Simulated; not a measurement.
# ZrH (P4_2/mmc): further runs

One crystal, ZrH, is run at these levels: PBE, PBE+D3(BJ), PBE+D3(BJ)-ATM, PBE+D4; tasks: relaxation of cell and atoms.

All numbers are computed with an electronic-structure code; they aren't measurements. Logs are shortened: lines on timing, memory, paths and dates and some standing lists are left out, and cuts for length are marked.

## Step 1: The structure

It takes space group P4_2/mmc (No. 131, tetragonal). Conventional cell: a = 3.243 Å, b = 3.243 Å, c = 4.948 Å, α = 90.00°, β = 90.00°, γ = 90.00°. Around Zr (site symmetry mmm) lie 4 H at 2.04 Å. H (site symmetry -4m2) is surrounded by 4 Zr at 2.04 Å.

## Step 2: Relaxation of cell and atoms, PBE

input.yaml reads:

```yaml
crystal:
  lattice:
    - [3.2427916985, 0.0, 0.0]
    - [0.0, 3.2427916985, 0.0]
    - [0.0, 0.0, 4.948]
  atoms:
    - { symbol: Zr, position: [0.5, 0.0, 0.5] }
    - { symbol: Zr, position: [0.0, 0.5, 0.0] }
    - { symbol: H, position: [0.0, 0.0, 0.25] }
    - { symbol: H, position: [0.0, 0.0, 0.75] }
hamiltonian:
  xc: pbe
  pseudopotentials: { kind: paw }
kpoints:
  mp_grid: { grid: [8, 8, 6] }
scf:
  occupations: { method: fermi_dirac, width: 0.05 }
output:
  forces: true
  stress: true
  eigenvalues: true
relax:
  f_tol: 0.01
  max_steps: 40
  cell: { stress_tol: 0.05 }
```

Potentials or basis: built-in PAW.

Command:

```sh
dft run input.yaml --threads 2 --pin off --max-ram 5632MiB --backend cpu --events-out ev --progress --plain --runs-dir out
```

What it wrote:

```text
Warning: RAYON_NUM_THREADS=2 ignored (pool sized by the plan → 2); use --threads N
Engine: dft, aarch64-unknown-linux-gnu
Pseudopotentials: kind: paw
Pseudopotential: Zr, paw, valence charge 12, recommended cutoff 420 eV (normal), Zr.paw
Pseudopotential: H, paw, valence charge 1, recommended cutoff 420 eV (normal), H.paw
Functional definition: PBE
  parameter kappa = 0.804
  parameter beta = 0.06672455060314922
  exchange = pbe_x(kappa = kappa, mu = beta*pi^2/3)
  correlation = pbe_c(beta = beta)
Crystal: 4 atoms, lattice volume = 52.032 Å³
Basis set: ecut = 420 eV, 1025 PW (Γ), exchange–correlation on 48×48×72 points (8 copies of the dense FFT grid, shifted against one another)
Bands: 17, of which v1, the nominal top of the filled ones, is band 13 counted from 1 (12 counted from 0)
Symmetry: 16 space group operations
Space group: P42/mmc (ITA 131), of the structure as read, at distance tolerance 3.7e-5 Å
k-points: 60 of 384
Non-local potential: Zr, projectors of the file, l = 0: 3, l = 1: 2, l = 2: 2, l = 3: 2
Non-local potential: H, projectors of the file, l = 0: 2, l = 1: 1
PAW form: soft (Blöchl's): semilocal exchange-correlation on the pseudo side does not see the compensation charge
PAW one-centre angular grid: Zr, 590 points (default); XC on 64 Gauss nodes
PAW one-centre angular grid: H, 110 points (default); XC on 64 Gauss nodes
Initial density: superposition of atomic densities (neutral atoms: chi_scale 0, normalization atom), corrected by the library's trained network
Initial wavefunctions: pseudopotential atomic-orbital guess
Functional: x = pbe(κ = 0.804, μ = 0.2195149727645171), c = pbe(β = 0.06672455060314922)
SCF iter   1: F=—  HF=-8401.151795 eV  |F-HF|=—  |Δ(HF+E_count)|=         —  Δρ=7.12e-3  dr2=2.22e-2  ethr=1.77e-3  ⟨swp⟩=4.5  Hψ=4235  notcnv=0
preconditioner: auto → Kerker (q_TF=auto, 2.430 Å⁻¹)  [metal: Δε(μ)=0.022 eV  Ē_g=4.943 eV  σ=0.050 eV  W_gap=0.11  n_scr=14 (ndim 8)  ℏωp=16.3 eV  f_vac=0.000  D(μ)=1.99/eV (n_scr^D=16)]
SCF iter   2: F=—  HF=-8401.149466 eV  |F-HF|=—  |Δ(HF+E_count)|=   2.33e-3  Δρ=4.28e-3  dr2=8.83e-3  ethr=8.52e-5  ⟨swp⟩=1.0  Hψ=1500  notcnv=0
SCF iter   3: F=—  HF=-8401.148033 eV  |F-HF|=—  |Δ(HF+E_count)|=   1.43e-3  Δρ=6.17e-4  dr2=2.33e-4  ethr=3.40e-5  ⟨swp⟩=2.0  Hψ=1172  notcnv=0
SCF iter   4: F=—  HF=-8401.147993 eV  |F-HF|=—  |Δ(HF+E_count)|=   3.96e-5  Δρ=1.71e-4  dr2=1.05e-5  ethr=8.96e-7  ⟨swp⟩=2.2  Hψ=1238  notcnv=0
SCF iter   5: F=—  HF=-8401.147998 eV  |F-HF|=—  |Δ(HF+E_count)|=   4.82e-6  Δρ=2.72e-5  dr2=2.39e-7  ethr=4.05e-8  ⟨swp⟩=1.7  Hψ=1559  notcnv=0
SCF iter   6: F=-8401.147998 eV  HF=-8401.147998 eV  |F-HF|=2.01e-9  |Δ(HF+E_count)|=   1.03e-7  Δρ=3.65e-6  dr2=3.74e-9  ethr=3.85e-10  ⟨swp⟩=4.4  Hψ=3799  notcnv=0
SCF 1 converged in 6 iterations: F = -8401.147998 eV  dr2 = 3.74e-9
[... 42 lines left out ...]
SCF iter   3: F=—  HF=-8401.152962 eV  |F-HF|=—  |Δ(HF+E_count)|=   3.50e-6  Δρ=9.19e-7  dr2=1.03e-10  ethr=1.92e-10  ⟨swp⟩=2.1  Hψ=1355  notcnv=0
SCF iter   4: F=-8401.152962 eV  HF=-8401.152962 eV  |F-HF|=9.09e-12  |Δ(HF+E_count)|=  4.82e-10  Δρ=1.47e-7  dr2=6.21e-12  ethr=1.00e-12  ⟨swp⟩=4.2  Hψ=3653  notcnv=0
SCF 5 converged in 4 iterations: F = -8401.152962 eV  dr2 = 6.21e-12
relax step   5: F+E_penalty+E_count = -8401.15296234 eV  Δ(F+E_penalty+E_count) = -2.129e-4 eV  max|allowed force component| = 6.505e-19 eV/Å  Δτ_max = 0.0000 Å  P = +0.021 GPa  Ω = 52.373 Å³  stress off target by 3.70e-2 GPa  SCF on the basis re-selected at this cell (its energy is not comparable with the rows above)  (4 SCF iters)
basis re-selected at this cell: Δ(F+E_penalty+E_count) = -2.129e-4 eV, ΔP = +0.002 GPa vs the last step (what re-selecting the basis moved, of the pressure what is left beyond the Pulay correction that the steps carried, after the strain that the cell walked since its last selection, with what the two solves' SCF thresholds leave and, on support functions, any second-order correction that the steps lacked; it is no measure of the basis error at this ecutwfc). This SCF's stress stands 3.70e-2 GPa from its target on what of the cell is left free (relax.cell.stress_tol is 5.00e-2 GPa) and its largest allowed force component is 6.51e-19 eV/Å (relax.f_tol is 1.00e-2 eV/Å): within both
SCF converged after 4 iterations
Free energy (F): -8401.152962 eV
Harris-Foulkes:  -8401.152962 eV  (|F-HF|=9.09e-12)
Internal energy: -8401.136159 eV  (E = F + TS)
E sigma→0 (E₀):  -8401.144561 eV
Entropy (-TS):   -0.016803 eV (-4.201 meV/atom)
Fermi energy:    12.665744 eV
--- Per-component energies (eV) ---
  E_band       = -219.805930
  E_kinetic    = 694.681731
  E_local      = -1326.156503  (includes V_loc(G=0)·N_el)
  E_nonlocal   = 161.597955
  E_hartree    = 409.216991
  E_xc         = -342.515194
  E_vxc        = -406.758393  (∫ρ·V_xc dr)
  E_paw        = -5908.737186  (= ΣΔE_a)
  E_vpaw       = -161.602239  (= ΣTr[D̂ρ^β])
  E_aug_tail   = -0.002471  (compensation charges beyond the density's cutoff)
  E_ewald      = -2089.221481
  E_smearing   = -0.016803  (= −TS)
  E_closure    = 0.000000  (closes the sum)
  Σ components = -8401.152962   (vs F -8401.152962, Δ=0.00e0)
--- Forces (eV/Å), atoms counted from 1 ---
  atom   1  Zr     0.00000000     0.00000000    -0.00000000
  atom   2  Zr     0.00000000     0.00000000     0.00000000
  atom   3  H      0.00000000     0.00000000     0.00000000
  atom   4  H     -0.00000000     0.00000000    -0.00000000
  max |Σ_I F_I| component: 9.72e-29 eV/Å
--- Stress (GPa, compression-positive) ---
        0.036981       0.000000       0.000000
        0.000000       0.036981      -0.000000
        0.000000      -0.000000      -0.009637
  P = ⅓ Tr σ = 0.0214 GPa (0.214 kbar)
--- Band table (eV; the first three rows and the last of 60) ---
  k-point 0: bands = ["-36.2378", "-36.1400", "-14.5932", "-14.0927", "-14.0927", "-13.9253", "-13.8839", "-13.8839", "4.2384", "9.0453", "9.7228", "9.8748", "12.6473", "13.4822", "13.4822", "14.7818", "16.1631"]
  k-point 1: bands = ["-36.2313", "-36.1466", "-14.5514", "-14.0829", "-14.0829", "-13.9733", "-13.8940", "-13.8940", "4.4490", "8.2494", "10.0183", "10.3290", "12.5607", "13.6328", "13.6328", "14.4265", "16.2261"]
  k-point 2: bands = ["-36.2135", "-36.1646", "-14.4353", "-14.1020", "-14.0594", "-14.0594", "-13.9183", "-13.9183", "5.0530", "7.0915", "10.4235", "11.0026", "12.2877", "13.5637", "14.0693", "14.0693", "15.8403"]
  k-point 59: bands = ["-36.0993", "-36.0993", "-14.5477", "-14.5477", "-14.3427", "-14.3427", "-14.1260", "-14.1260", "7.2325", "7.2325", "10.7204", "10.7204", "12.3915", "12.3915", "14.2666", "14.2666", "17.8826"]
--- Relaxed structure (4 steps of the walk, 3 accepted, 1 SCFs on fresh bases) ---
  F+E_penalty+E_count = -8401.15296234 eV   max|allowed force component| = 6.505e-19 eV/Å   (the final SCF, on the basis selected at the relaxed cell)
  cell:  # Å, volume = 52.3728 Å³
    - [3.2250314880212825, 2.0911264044032338e-34, 0.0]
    - [2.0911264044032338e-34, 3.2250314880212825, 0.0]
    - [0.0, 0.0, 5.035442035488836]
  atoms:
    - { symbol: Zr, position: [0.49999999999999994, -7.104893381457185e-37, 0.5] }
    - { symbol: Zr, position: [-1.1599825928910563e-37, 0.49999999999999994, -1.9461701135683469e-35] }
    - { symbol: H, position: [-1.1599825928909628e-37, 2.174967361670555e-37, 0.25] }
    - { symbol: H, position: [-1.1599825928909628e-37, 2.174967361670555e-37, 0.7500000000000001] }
```

Run time: 8.2 s. Hardware: 2 threads of Arm Neoverse V1, shared host; peak memory 0.36 GiB.

Results:

- Free energy: -8401.1530 eV
- Relaxed volume: 13.09 Å³/atom
- Relaxed cell: a = 3.225 Å, b = 3.225 Å, c = 5.035 Å, α = 90.00°, β = 90.00°, γ = 90.00°
- Space group after relaxing (to 0.05 Å): P4_2/mmc (No. 131)
- Energy gained by relaxing: 1.2 meV/atom
- Ionic steps: 4
- Pressure after relaxing: 0.0 GPa
- Band gap on the k mesh: none (metal or under the smearing width)

The path:
| step | energy change (eV) | largest force (eV/Å) | volume (Å³) |
| --- | --- | --- | --- |
| 1 | 0.0000 | 0.0000 | 52.03 |
| 2 | -0.0046 | 0.0000 | 52.39 |
| 3 | -0.0048 | 0.0000 | 52.37 |
| 4 | -0.0050 | 0.0000 | 52.37 |

Final structure:
```cif
data_structure
_symmetry_space_group_name_H-M 'P 1'
_symmetry_Int_Tables_number 1
_cell_length_a 3.2250
_cell_length_b 3.2250
_cell_length_c 5.0354
_cell_angle_alpha 90.000
_cell_angle_beta 90.000
_cell_angle_gamma 90.000
_cell_volume 52.37
loop_
_atom_site_label
_atom_site_type_symbol
_atom_site_fract_x
_atom_site_fract_y
_atom_site_fract_z
_atom_site_occupancy
Zr1 Zr 0.50000 0.00000 0.50000 1
Zr2 Zr 0.00000 0.50000 0.00000 1
H1 H 0.00000 0.00000 0.25000 1
H2 H 0.00000 0.00000 0.75000 1
```

Caveat: the plane-wave basis is chosen anew once the cell has moved, so the energies of steps on either side of that aren't comparable. PBE usually gives volumes a little too large and moduli too small.

## Step 3: Relaxation of cell and atoms, PBE+D3(BJ)

input.yaml, as its differences from that of step 2:

```diff
@@ -13,2 +13,3 @@
   pseudopotentials: { kind: paw }
+  dispersion: d3bj
 kpoints:
@@ -21,2 +22,6 @@
   eigenvalues: true
+  write_density: true
+  write_potential: true
+  elf: true
+  volumetric_format: npy
 relax:
```

Potentials or basis: built-in PAW.

Command:

```sh
dft run input.yaml --threads 2 --pin off --max-ram 5632MiB --backend cpu --events-out ev --progress --plain --runs-dir out
```

Run time: 8.8 s. Hardware: 2 threads of Arm Neoverse V1, shared host; peak memory 0.36 GiB.

The run converged. Its results:

```
Free energy                            : -8402.4135 eV
Relaxed volume                         : 12.65 Å³/atom
Relaxed cell                           : a = 3.183 Å, b = 3.183 Å, c = 4.993 Å, α = 90.00°, β = 90.00°, γ = 90.00°
Space group after relaxing (to 0.05 Å) : P4_2/mmc (No. 131)
Energy gained by relaxing              : 4.7 meV/atom
Ionic steps                            : 4
Pressure after relaxing                : 0.0 GPa
Band gap on the k mesh                 : none (metal or under the smearing width)
```

Step by step:
```tsv
step	energy change (eV)	largest force (eV/Å)	volume (Å³)
1	0.0000	0.0000	52.03
2	-0.0194	0.0000	50.74
3	-0.0196	0.0000	50.59
4	-0.0189	0.0000	50.59
```

Final structure:
```
CELL_PARAMETERS angstrom
3.18303 0.00000 0.00000
0.00000 3.18303 0.00000
0.00000 0.00000 4.99347
ATOMIC_POSITIONS crystal
Zr 0.50000 0.00000 0.50000
Zr 0.00000 0.50000 0.00000
H 0.00000 0.00000 0.25000
H 0.00000 0.00000 0.75000
```

Levels at points of the mesh, in eV from the Fermi level:
| k point | band 9 | band 10 | band 11 | band 12 | band 13 | band 14 | band 15 | band 16 | band 17 |
| --- | --- | --- | --- | --- | --- | --- | --- | --- | --- |
| (0.00, 0.00, 0.00) | -8.54 | -3.59 | -3.04 | -2.87 | -0.04 | 0.87 | 0.87 | 2.16 | 3.69 |
| (0.00, 0.00, -0.50) | -6.75 | -6.75 | -1.77 | -1.77 | -0.08 | -0.08 | 2.01 | 2.01 | 2.57 |
| (0.00, -0.50, 0.00) | -6.36 | -5.55 | -1.85 | -0.82 | -0.52 | -0.23 | 1.84 | 2.08 | 2.50 |
| (0.00, -0.50, -0.50) | -7.42 | -3.99 | -2.79 | -0.22 | 0.20 | 0.66 | 0.81 | 1.29 | 4.16 |
| (-0.50, -0.50, 0.00) | -6.82 | -3.78 | -2.95 | -2.95 | -1.90 | 3.15 | 4.01 | 4.45 | 4.45 |
| (-0.50, -0.50, -0.50) | -5.50 | -5.50 | -2.04 | -2.04 | -0.27 | -0.27 | 1.65 | 1.65 | 5.50 |

Caveat: the plane-wave basis is chosen anew once the cell has moved, so the energies of steps on either side of that aren't comparable; pairwise dispersion overbinds metals, which lowers pressure and volume.

## Step 4: Relaxation of cell and atoms, PBE+D3(BJ)-ATM

input.yaml, as its differences from that of step 3:

```diff
@@ -13,3 +13,3 @@
   pseudopotentials: { kind: paw }
-  dispersion: d3bj
+  dispersion: d3bjatm
 kpoints:
@@ -22,6 +22,2 @@
   eigenvalues: true
-  write_density: true
-  write_potential: true
-  elf: true
-  volumetric_format: npy
 relax:
```

Potentials or basis: built-in PAW.

Command:

```sh
dft run input.yaml --threads 2 --pin off --max-ram 5632MiB --backend cpu --events-out ev --progress --plain --runs-dir out
```

What it wrote:

```text
Warning: RAYON_NUM_THREADS=2 ignored (pool sized by the plan → 2); use --threads N
[... 8 set-up lines as earlier in the session ...]
[... 98 lines left out ...]
  atom   2  Zr     0.00000000     0.00000000     0.00000000
  atom   3  H      0.00000000     0.00000000     0.00000000
  atom   4  H      0.00000000     0.00000000     0.00000000
  max |Σ_I F_I| component: 4.34e-19 eV/Å
--- Stress (GPa, compression-positive) ---
        0.002777       0.000000       0.000000
        0.000000       0.002777       0.000000
        0.000000       0.000000      -0.001058
  P = ⅓ Tr σ = 0.0015 GPa (0.015 kbar)
--- Band table (eV; the first three rows and the last of 60) ---
  k-point 0: bands = ["-35.7326", "-35.6223", "-14.1349", "-13.5730", "-13.5730", "-13.3981", "-13.3500", "-13.3500", "4.5684", "9.4938", "10.0652", "10.2332", "13.0507", "13.9469", "13.9469", "15.2452", "16.7435"]
  k-point 1: bands = ["-35.7253", "-35.6298", "-14.0890", "-13.5622", "-13.5622", "-13.4513", "-13.3613", "-13.3613", "4.7855", "8.6666", "10.3795", "10.6908", "12.9689", "14.1031", "14.1031", "14.8737", "16.8082"]
  k-point 2: bands = ["-35.7052", "-35.6501", "-13.9613", "-13.5936", "-13.5359", "-13.5359", "-13.3884", "-13.3884", "5.4068", "7.4908", "10.7922", "11.3637", "12.6952", "13.9797", "14.5564", "14.5564", "16.3886"]
  k-point 59: bands = ["-35.5746", "-35.5746", "-14.0777", "-14.0777", "-13.8602", "-13.8602", "-13.6168", "-13.6168", "7.6034", "7.6034", "11.0660", "11.0660", "12.8158", "12.8158", "14.7350", "14.7350", "18.5394"]
--- Relaxed structure (4 steps of the walk, 3 accepted, 1 SCFs on fresh bases) ---
  F+E_penalty+E_count = -8402.30468715 eV   max|allowed force component| = 2.168e-19 eV/Å   (the final SCF, on the basis selected at the relaxed cell)
  cell:  # Å, volume = 50.8877 Å³
    - [3.1901130029382063, -6.273379213209701e-34, 0.0]
    - [-6.273379213209701e-34, 3.1901130029382063, 0.0]
    - [0.0, 0.0, 5.00035543553524]
  atoms:
    - { symbol: Zr, position: [0.5, -3.479947778672955e-37, 0.5] }
    - { symbol: Zr, position: [1.1599825928910563e-37, 0.5, 1.1677020681410082e-34] }
    - { symbol: H, position: [5.7999129644548155e-37, 1.1599825928909632e-37, 0.25] }
    - { symbol: H, position: [5.7999129644548155e-37, 1.1599825928909632e-37, 0.7500000000000001] }
```

Wall time 9.3 s (2 threads of Arm Neoverse V1, shared host); peak memory 0.35 GiB.

What came out:

```yaml
Free_energy: -8402.3047 eV
Relaxed_volume: 12.72 Å³/atom
Relaxed_cell: a = 3.190 Å, b = 3.190 Å, c = 5.000 Å, α = 90.00°, β = 90.00°, γ = 90.00°
Space_group_after_relaxing_to_0.05_Å: P4_2/mmc (No. 131)
Energy_gained_by_relaxing: 3.4 meV/atom
Ionic_steps: 4
Pressure_after_relaxing: 0.0 GPa
Band_gap_on_the_k_mesh: none (metal or under the smearing width)
```

Step by step:
| step | energy change (eV) | largest force (eV/Å) | volume (Å³) |
| --- | --- | --- | --- |
| 1 | 0.0000 | 0.0000 | 52.03 |
| 2 | -0.0139 | 0.0000 | 50.99 |
| 3 | -0.0140 | 0.0000 | 50.89 |
| 4 | -0.0134 | 0.0000 | 50.89 |

Final structure:
```yaml
crystal:
  lattice:
    - [3.19011, 0.00000, 0.00000]
    - [0.00000, 3.19011, 0.00000]
    - [0.00000, 0.00000, 5.00036]
  atoms:
    - { symbol: Zr, position: [0.50000, 0.00000, 0.50000] }
    - { symbol: Zr, position: [0.00000, 0.50000, 0.00000] }
    - { symbol: H, position: [0.00000, 0.00000, 0.25000] }
    - { symbol: H, position: [0.00000, 0.00000, 0.75000] }
```

Levels at points of the mesh, in eV from the Fermi level:
| k point | band 10 | band 11 | band 12 | band 13 | band 14 | band 15 | band 16 | band 17 |
| --- | --- | --- | --- | --- | --- | --- | --- | --- |
| (0.00, 0.00, 0.00) | -3.60 | -3.02 | -2.86 | -0.04 | 0.86 | 0.86 | 2.16 | 3.65 |
| (0.00, 0.00, -0.50) | -6.74 | -1.76 | -1.76 | -0.07 | -0.07 | 1.99 | 1.99 | 2.55 |
| (0.00, -0.50, 0.00) | -5.54 | -1.86 | -0.81 | -0.52 | -0.22 | 1.83 | 2.06 | 2.48 |
| (0.00, -0.50, -0.50) | -4.00 | -2.78 | -0.21 | 0.20 | 0.64 | 0.81 | 1.28 | 4.13 |
| (-0.50, -0.50, 0.00) | -3.80 | -2.93 | -2.93 | -1.88 | 3.11 | 3.98 | 4.42 | 4.42 |
| (-0.50, -0.50, -0.50) | -5.49 | -2.02 | -2.02 | -0.27 | -0.27 | 1.65 | 1.65 | 5.45 |

Caveat: the plane-wave basis is chosen anew once the cell has moved, so the energies of steps on either side of that aren't comparable; pairwise dispersion overbinds metals, which lowers pressure and volume.

(Continued in part 2 of 2.)
